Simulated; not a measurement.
Input and command of a plane-wave DFT calculation:

```yaml
crystal:
  lattice:
    - [3.6041448288, 0.0, 0.0]
    - [0.0, 3.6041448288, 0.0]
    - [0.0, 0.0, 3.6041448288]
  atoms:
    - { symbol: Ni, position: [0.5, 0.0, 0.5] }
    - { symbol: Ni, position: [0.0, 0.5, 0.5] }
    - { symbol: Ni, position: [0.5, 0.5, 0.0] }
    - { symbol: Ge, position: [0.0, 0.0, 0.0] }
basis:
  ecutwfc: 420
kpoints:
  mp_grid: { grid: [12, 12, 12] }
hamiltonian:
  xc: pbe
scf:
  occupations: { method: fermi_dirac, width: 0.15 }
output:
  forces: true
  stress: true
  eigenvalues: true
```

```bash
dft run input.yaml --threads 2 --pin off --max-ram 7168MiB --backend cpu --events-out ev --progress --plain --runs-dir out
```

Processor: Arm Neoverse V2, 2 threads, on a host shared with other jobs.

How long does it run, and how much memory does it take?

About 4.3 s on 2 threads of Arm Neoverse V2, with other jobs on the host, peak memory 0.41 GiB. It solves 41 bands at 84 k points (the mesh reduced by the symmetry that the task leaves, which can be less than the crystal's) with about 925 plane waves, in 7 SCF iterations.
